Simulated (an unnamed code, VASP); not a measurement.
**Zn36NO35 (N on an O site in ZnO): VASP beside the unnamed code**

Aim: how closely do two programs agree when they are given the same cell, functional and k mesh? Of the first pair: The structure shown is the start of the unnamed-code relaxation below; VASP solves that cell, so the two are compared at the walk's first step.

Calculated with the unnamed code; plane waves, with VASP 6.6.1 beside it; PBEsol.

### 1. The starting structure

The cell holds 72 atoms: 36 Zn, 35 O and 1 N. Its edges and angles: a = 9.690 Å, b = 9.690 Å, c = 10.428 Å, α = 90.0°, β = 90.0°, γ = 120.0°. It derives from ZnO (ZnO (P6_3mc)). Nearest the centre at fractional (0.444, 0.556, 0.439): N72 at 0.13 Å, Zn24 at 1.96 Å, Zn17 at 1.97 Å, Zn8 at 1.97 Å, Zn20 at 1.98 Å, O43 at 3.19 Å, O53 at 3.19 Å, O58 at 3.19 Å. The cell carries charge −1.

### 2. The unnamed code: relaxation, PBEsol

The unnamed code runs on its default PAW (the set named soft_2) files.

The two programs are compared at the cell with which this relaxation starts, whose forces are those of its first step.

Input file input.yaml:

```yaml
relax:
  f_tol: 0.02
  max_steps: 80
  random_displacement: { amplitude: 0.02, seed: 611 }
crystal:
  lattice:
    - [9.69022245, 0.0, 0.0]
    - [-4.84511122, 8.39197881, 0.0]
    - [0.0, 0.0, 10.42819828]
  atoms:
    - { symbol: Zn, position: [0.111111111, 0.222222222, 0.250014941] }
    - { symbol: Zn, position: [0.222222222, 0.111111111, 1.4941e-05] }
    - { symbol: O, position: [0.222222222, 0.111111111, 0.189490059] }
    - { symbol: O, position: [0.111111111, 0.222222222, 0.439490059] }
    - { symbol: Zn, position: [0.111111111, 0.222222222, 0.750014941] }
    - { symbol: Zn, position: [0.222222222, 0.111111111, 0.500014941] }
    - { symbol: O, position: [0.222222222, 0.111111111, 0.689490059] }
    - { symbol: O, position: [0.111111111, 0.222222222, 0.939490059] }
    - { symbol: Zn, position: [0.111111111, 0.555555556, 0.250014941] }
    - { symbol: Zn, position: [0.222222222, 0.444444444, 1.4941e-05] }
    - { symbol: O, position: [0.222222222, 0.444444444, 0.189490059] }
    - { symbol: O, position: [0.111111111, 0.555555556, 0.439490059] }
    - { symbol: Zn, position: [0.111111111, 0.555555556, 0.750014941] }
    - { symbol: Zn, position: [0.222222222, 0.444444444, 0.500014941] }
    - { symbol: O, position: [0.222222222, 0.444444444, 0.689490059] }
    - { symbol: O, position: [0.111111111, 0.555555556, 0.939490059] }
    - { symbol: Zn, position: [0.111111111, 0.888888889, 0.250014941] }
    - { symbol: Zn, position: [0.222222222, 0.777777778, 1.4941e-05] }
    - { symbol: O, position: [0.222222222, 0.777777778, 0.189490059] }
    - { symbol: O, position: [0.111111111, 0.888888889, 0.439490059] }
    - { symbol: Zn, position: [0.111111111, 0.888888889, 0.750014941] }
    - { symbol: Zn, position: [0.222222222, 0.777777778, 0.500014941] }
    - { symbol: O, position: [0.222222222, 0.777777778, 0.689490059] }
    - { symbol: O, position: [0.111111111, 0.888888889, 0.939490059] }
    - { symbol: Zn, position: [0.444444444, 0.222222222, 0.250014941] }
    - { symbol: Zn, position: [0.555555556, 0.111111111, 1.4941e-05] }
    - { symbol: O, position: [0.555555556, 0.111111111, 0.189490059] }
    - { symbol: O, position: [0.444444444, 0.222222222, 0.439490059] }
    - { symbol: Zn, position: [0.444444444, 0.222222222, 0.750014941] }
    - { symbol: Zn, position: [0.555555556, 0.111111111, 0.500014941] }
    - { symbol: O, position: [0.555555556, 0.111111111, 0.689490059] }
    - { symbol: O, position: [0.444444444, 0.222222222, 0.939490059] }
    - { symbol: Zn, position: [0.444444444, 0.555555556, 0.250014941] }
    - { symbol: Zn, position: [0.555555556, 0.444444444, 1.4941e-05] }
    - { symbol: O, position: [0.555555556, 0.444444444, 0.189490059] }
    - { symbol: "N", position: [0.444444444, 0.555555556, 0.453874135] }
    - { symbol: Zn, position: [0.444444444, 0.555555556, 0.750014941] }
    - { symbol: Zn, position: [0.555555556, 0.444444444, 0.500014941] }
    - { symbol: O, position: [0.555555556, 0.444444444, 0.689490059] }
    - { symbol: O, position: [0.444444444, 0.555555556, 0.939490059] }
    - { symbol: Zn, position: [0.444444444, 0.888888889, 0.250014941] }
    - { symbol: Zn, position: [0.555555556, 0.777777778, 1.4941e-05] }
    - { symbol: O, position: [0.555555556, 0.777777778, 0.189490059] }
    - { symbol: O, position: [0.444444444, 0.888888889, 0.439490059] }
    - { symbol: Zn, position: [0.444444444, 0.888888889, 0.750014941] }
    - { symbol: Zn, position: [0.555555556, 0.777777778, 0.500014941] }
    - { symbol: O, position: [0.555555556, 0.777777778, 0.689490059] }
    - { symbol: O, position: [0.444444444, 0.888888889, 0.939490059] }
    - { symbol: Zn, position: [0.777777778, 0.222222222, 0.250014941] }
    - { symbol: Zn, position: [0.888888889, 0.111111111, 1.4941e-05] }
    - { symbol: O, position: [0.888888889, 0.111111111, 0.189490059] }
    - { symbol: O, position: [0.777777778, 0.222222222, 0.439490059] }
    - { symbol: Zn, position: [0.777777778, 0.222222222, 0.750014941] }
    - { symbol: Zn, position: [0.888888889, 0.111111111, 0.500014941] }
    - { symbol: O, position: [0.888888889, 0.111111111, 0.689490059] }
    - { symbol: O, position: [0.777777778, 0.222222222, 0.939490059] }
    - { symbol: Zn, position: [0.777777778, 0.555555556, 0.250014941] }
    - { symbol: Zn, position: [0.888888889, 0.444444444, 1.4941e-05] }
    - { symbol: O, position: [0.888888889, 0.444444444, 0.189490059] }
    - { symbol: O, position: [0.777777778, 0.555555556, 0.439490059] }
    - { symbol: Zn, position: [0.777777778, 0.555555556, 0.750014941] }
    - { symbol: Zn, position: [0.888888889, 0.444444444, 0.500014941] }
    - { symbol: O, position: [0.888888889, 0.444444444, 0.689490059] }
    - { symbol: O, position: [0.777777778, 0.555555556, 0.939490059] }
    - { symbol: Zn, position: [0.777777778, 0.888888889, 0.250014941] }
    - { symbol: Zn, position: [0.888888889, 0.777777778, 1.4941e-05] }
    - { symbol: O, position: [0.888888889, 0.777777778, 0.189490059] }
    - { symbol: O, position: [0.777777778, 0.888888889, 0.439490059] }
    - { symbol: Zn, position: [0.777777778, 0.888888889, 0.750014941] }
    - { symbol: Zn, position: [0.888888889, 0.777777778, 0.500014941] }
    - { symbol: O, position: [0.888888889, 0.777777778, 0.689490059] }
    - { symbol: O, position: [0.777777778, 0.888888889, 0.939490059] }
  host:
    repeats: [3, 3, 2]
    atoms:
      - { symbol: Zn, position: [0.333333333, 0.666666667, 0.500029882] }
      - { symbol: Zn, position: [0.666666667, 0.333333333, 2.9882e-05] }
      - { symbol: O, position: [0.666666667, 0.333333333, 0.378980118] }
      - { symbol: O, position: [0.333333333, 0.666666667, 0.878980118] }
total_charge: -1
basis:
  ecutwfc: 420
  xc_grid: 2
hamiltonian:
  xc: pbesol
kpoints:
  mp_grid: { grid: [1, 1, 1], shift: [0.25, 0.25, 0.25] }
scf:
  occupations: { method: fermi_dirac, width: 0.01 }
  max_iter: 120
output:
  forces: true
  charged_corrections:
    epsilon: [5.3, 5.3, 5.35]
    static_epsilon: [10.12, 10.12, 10.97]
    defect_position: [0.444444, 0.555556, 0.43949]
checkpoint:
  write: "../relax1.run"
  compress: false
  write_wavefunctions: true
  write_every: 100000
```

Launch:

```bash
$ dft run input.yaml --threads 4 --pin off --max-ram 14131MiB --backend cpu --events-out ev --progress --plain --runs-dir out
```

Numbers of over 12 decimals in the logs are rounded to 6 here.

Log:

```text
Engine: dft, aarch64-unknown-linux-gnu
Pseudopotentials: kind: paw
Pseudopotential: Zn, paw, valence charge 12, recommended cutoff 420 eV (normal), Zn.paw
Pseudopotential: O, paw, valence charge 6, recommended cutoff 420 eV (normal), O.paw
Pseudopotential: N, paw, valence charge 5, recommended cutoff 420 eV (normal), N.paw
Functional definition: PBEsol
  exchange = pbesol_x
  correlation = pbesol_c
Crystal: 72 atoms, lattice volume = 848.023 Å³
Basis set: ecut = 420 eV, 16571 PW (Γ), exchange–correlation on 144×144×144 points (8 copies of the dense FFT grid, shifted against one another)
Bands: 396, of which v1, the nominal top of the filled ones, is band 324 counted from 1 (323 counted from 0)
Symmetry: 1 space group operations
k-points: 1
Non-local potential: Zn, projectors of the file, l = 0: 2, l = 1: 2, l = 2: 3, l = 3: 1
Non-local potential: O, projectors of the file, l = 0: 2, l = 1: 2, l = 2: 1
Non-local potential: N, projectors of the file, l = 0: 2, l = 1: 2, l = 2: 1
PAW form: soft (Blöchl's): semilocal exchange-correlation on the pseudo side does not see the compensation charge
PAW frozen core: Zn, regenerated for the run's functional, and the local potential with it (the file was generated under x = pbe(κ = 0.804, μ = 0.219515), c = pbe(β = 0.066725))
PAW frozen core: O, regenerated for the run's functional, and the local potential with it (the file was generated under x = pbe(κ = 0.804, μ = 0.219515), c = pbe(β = 0.066725))
PAW frozen core: N, regenerated for the run's functional, and the local potential with it (the file was generated under x = pbe(κ = 0.804, μ = 0.219515), c = pbe(β = 0.066725))
PAW one-centre angular grid: Zn, 590 points (default); XC on 64 Gauss nodes
PAW one-centre angular grid: O, 110 points (default); XC on 64 Gauss nodes
PAW one-centre angular grid: N, 110 points (default); XC on 64 Gauss nodes
Initial density: superposition of atomic densities (neutral atoms scaled as one to the charged cell's electrons: chi_scale 0, normalization atom), corrected by the library's trained network
Initial wavefunctions: pseudopotential atomic-orbital guess
Functional: x = pbesol(κ = 0.804, μ = 0.123457), c = pbesol(β = 0.046)
SCF iter   1: F=—  HF=-138125.705801 eV  |F-HF|=—  |Δ(HF+E_count)|=         —  Δρ=2.16e-2  dr2=2.94e0  ethr=1.77e-3  ⟨swp⟩=7.0  Hψ=1671  notcnv=0  defer=2
preconditioner: auto → Resta (q_TF=auto, 2.609 Å⁻¹)  ε∞=7.8  [insulator: Δε(μ)=1.506 eV  Ē_g=12.487 eV  σ=0.010 eV  W_gap=1.00  n_scr=242 (ndim 8)  ℏωp=32.5 eV  f_vac=0.033  D(μ)=0.00/eV (n_scr^D=0)  ε∞_Penn≈7.8]
SCF iter   2: F=—  HF=-138124.881702 eV  |F-HF|=—  |Δ(HF+E_count)|=   8.24e-1  Δρ=3.12e-3  dr2=8.96e-2  ethr=4.54e-4  ⟨swp⟩=2.0  Hψ=736  notcnv=0  defer=66
SCF iter   3: F=—  HF=-138124.848230 eV  |F-HF|=—  |Δ(HF+E_count)|=   3.35e-2  Δρ=2.31e-3  dr2=5.72e-2  ethr=1.38e-5  ⟨swp⟩=2.0  Hψ=625  notcnv=0  defer=66
SCF iter   4: F=—  HF=-138124.839452 eV  |F-HF|=—  |Δ(HF+E_count)|=   8.78e-3  Δρ=1.20e-3  dr2=1.19e-2  ethr=8.83e-6  ⟨swp⟩=2.0  Hψ=624  notcnv=0  defer=66
SCF iter   5: F=—  HF=-138124.838068 eV  |F-HF|=—  |Δ(HF+E_count)|=   1.38e-3  Δρ=4.94e-4  dr2=2.10e-3  ethr=1.84e-6  ⟨swp⟩=2.0  Hψ=625  notcnv=0  defer=66
SCF iter   6: F=—  HF=-138124.838987 eV  |F-HF|=—  |Δ(HF+E_count)|=   9.19e-4  Δρ=2.58e-4  dr2=7.42e-4  ethr=3.24e-7  ⟨swp⟩=2.0  Hψ=619  notcnv=0  defer=66
SCF iter   7: F=—  HF=-138124.838867 eV  |F-HF|=—  |Δ(HF+E_count)|=   1.20e-4  Δρ=7.05e-5  dr2=4.38e-5  ethr=1.15e-7  ⟨swp⟩=2.0  Hψ=619  notcnv=0  defer=66
SCF iter   8: F=-138124.838906 eV  HF=-138124.838907 eV  |F-HF|=1.03e-6  |Δ(HF+E_count)|=   4.07e-5  Δρ=2.49e-5  dr2=5.05e-6  ethr=1.54e-9  ⟨swp⟩=4.0  Hψ=1337  notcnv=0
SCF 1 converged in 8 iterations: F = -138124.838906 eV  dr2 = 5.05e-6
  greatest PAW one-centre occupation: 0.987 electrons in one spin orbital (limit 2), on the Zn atom at site 36 (counted from 0), in its partial waves of l = 2
relax step   1: F+E_penalty+E_count = -138124.83890626 eV  Δ(F+E_penalty+E_count) = +0.000e0 eV  max|allowed force component| = 1.908e0 eV/Å  Δτ_max = 0.0000 Å  (8 SCF iters, dr2 threshold 1.00e-5 eV, accepted)
Initial density: handed on by an earlier stage of this run
Initial wavefunctions: those handed on with the density
iter 1 solved again at ethr=1.19e-5 eV; its pass at ethr=3.10e-3 eV (dr2=7.70e-2 eV) is discarded
SCF iter   1: F=—  HF=-138125.304086 eV  |F-HF|=—  |Δ(HF+E_count)|=         —  Δρ=3.86e-3  dr2=8.27e-2  ethr=1.19e-5  ⟨swp⟩=2.0  Hψ=1531  notcnv=0  defer=66
preconditioner: auto → Resta (q_TF=auto, 2.609 Å⁻¹)  ε∞=7.6  [insulator: Δε(μ)=1.643 eV  Ē_g=12.638 eV  σ=0.010 eV  W_gap=1.00  n_scr=242 (ndim 8)  ℏωp=32.5 eV  f_vac=0.027  D(μ)=0.00/eV (n_scr^D=0)  ε∞_Penn≈7.6]
[...]
--- Relaxed structure (6 steps of the walk, 6 accepted, 0 SCFs on fresh bases) ---
  F+E_penalty+E_count = -138125.50576217 eV   max|allowed force component| = 1.452e-2 eV/Å
  atoms:
    - { symbol: Zn, position: [0.112329, 0.224955, 0.251782] }
    - { symbol: Zn, position: [0.222432, 0.110728, 0.00169147] }
    - { symbol: O, position: [0.222091, 0.111215, 0.190876] }
    - { symbol: O, position: [0.108851, 0.220536, 0.440548] }
    - { symbol: Zn, position: [0.110875, 0.221998, 0.749838] }
    - { symbol: Zn, position: [0.223270, 0.112767, 0.499119] }
    - { symbol: O, position: [0.221713, 0.110563, 0.689748] }
    - { symbol: O, position: [0.110827, 0.220588, 0.939693] }
    - { symbol: Zn, position: [0.112084, 0.554326, 0.251717] }
    - { symbol: Zn, position: [0.223506, 0.444545, -0.00240801] }
    - { symbol: O, position: [0.221034, 0.444063, 0.185243] }
    - { symbol: O, position: [0.108584, 0.554355, 0.440538] }
    - { symbol: Zn, position: [0.110811, 0.555960, 0.750010] }
    - { symbol: Zn, position: [0.230249, 0.448211, 0.498487] }
    - { symbol: O, position: [0.218715, 0.442917, 0.692080] }
    - { symbol: O, position: [0.110749, 0.555990, 0.939861] }
    - { symbol: Zn, position: [0.110747, 0.888978, 0.252130] }
    - { symbol: Zn, position: [0.222304, 0.777314, 0.0017857] }
    - { symbol: O, position: [0.221964, 0.777748, 0.190964] }
    - { symbol: O, position: [0.110988, 0.888562, 0.441215] }
    - { symbol: Zn, position: [0.110676, 0.888943, 0.750238] }
    - { symbol: Zn, position: [0.223037, 0.776415, 0.499170] }
    - { symbol: O, position: [0.221583, 0.778052, 0.689789] }
    - { symbol: O, position: [0.111164, 0.888510, 0.940312] }
    - { symbol: Zn, position: [0.445490, 0.224861, 0.251693] }
    - { symbol: Zn, position: [0.555293, 0.110357, 0.00166441] }
    - { symbol: O, position: [0.555100, 0.110922, 0.190614] }
    - { symbol: O, position: [0.445470, 0.219931, 0.440506] }
    - { symbol: Zn, position: [0.443863, 0.221953, 0.749897] }
    - { symbol: Zn, position: [0.556201, 0.110788, 0.501132] }
    - { symbol: O, position: [0.555829, 0.111261, 0.691107] }
    - { symbol: O, position: [0.443789, 0.220490, 0.939767] }
    - { symbol: Zn, position: [0.444092, 0.555864, 0.256810] }
    - { symbol: Zn, position: [0.555202, 0.444487, -0.00240791] }
    - { symbol: O, position: [0.555763, 0.443872, 0.185274] }
    - { symbol: N, position: [0.444527, 0.554880, 0.439759] }
    - { symbol: Zn, position: [0.444147, 0.555444, 0.743829] }
    - { symbol: Zn, position: [0.551691, 0.447587, 0.497960] }
    - { symbol: O, position: [0.556820, 0.442763, 0.691917] }
    - { symbol: O, position: [0.444578, 0.555090, 0.935392] }
    - { symbol: Zn, position: [0.445399, 0.887566, 0.251690] }
    - { symbol: Zn, position: [0.555135, 0.776200, -0.00252254] }
    - { symbol: O, position: [0.555812, 0.778809, 0.185102] }
    - { symbol: O, position: [0.445208, 0.891003, 0.440536] }
    - { symbol: Zn, position: [0.443694, 0.888780, 0.749941] }
    - { symbol: Zn, position: [0.551200, 0.769282, 0.498281] }
    - { symbol: O, position: [0.556624, 0.780767, 0.691931] }
    - { symbol: O, position: [0.443622, 0.888881, 0.939781] }
[...]
- { symbol: O, position: [0.888908, 0.110937, 0.190514] }
[...]
- { symbol: Zn, position: [0.774814, 0.554244, 0.251720] }
    - { symbol: Zn, position: [0.889206, 0.444419, 0.00163693] }
    - { symbol: O, position: [0.888746, 0.444636, 0.190595] }
    - { symbol: O, position: [0.779578, 0.554130, 0.440526] }
    - { symbol: Zn, position: [0.777670, 0.555843, 0.749784] }
    - { symbol: Zn, position: [0.888740, 0.443398, 0.501129] }
    - { symbol: O, position: [0.888313, 0.443819, 0.691114] }
    - { symbol: O, position: [0.779182, 0.555975, 0.939673] }
    - { symbol: Zn, position: [0.774888, 0.887523, 0.251698] }
    - { symbol: Zn, position: [0.888890, 0.777284, 0.00164029] }
    - { symbol: O, position: [0.888506, 0.777630, 0.190837] }
    - { symbol: O, position: [0.778983, 0.890757, 0.440474] }
    - { symbol: Zn, position: [0.777586, 0.888777, 0.749741] }
    - { symbol: Zn, position: [0.886660, 0.776258, 0.499045] }
    - { symbol: O, position: [0.889051, 0.777959, 0.689705] }
    - { symbol: O, position: [0.779123, 0.888958, 0.939617] }
```

It took 1.7 min on 4 threads of Arm Neoverse V2, shared host; peak memory 2.1 GiB.

In the SCF lines HF is the Harris–Foulkes energy and dr2 the Hartree energy of the density residual, in eV; the loop may stop once dr2 is under the threshold and the program's other checks hold. Hψ counts applications of the Hamiltonian.

(Continued in part 2 of 3.)

[Lines on the potential files, build, host, timing and source positions are cut from VASP's logs without a mark.]

[Logs are printed without paths, hosts, clocks, repeated set-up lines and the standing remarks that a program may print on its own settings, such as how far it seeks lower states.]

[Hosts, paths, dates, database ids (printed as entryN), source tags and the programs' standing remarks are cut or masked in the printed files.]

[VASP runs that did not converge can be left out without a line of their own.]
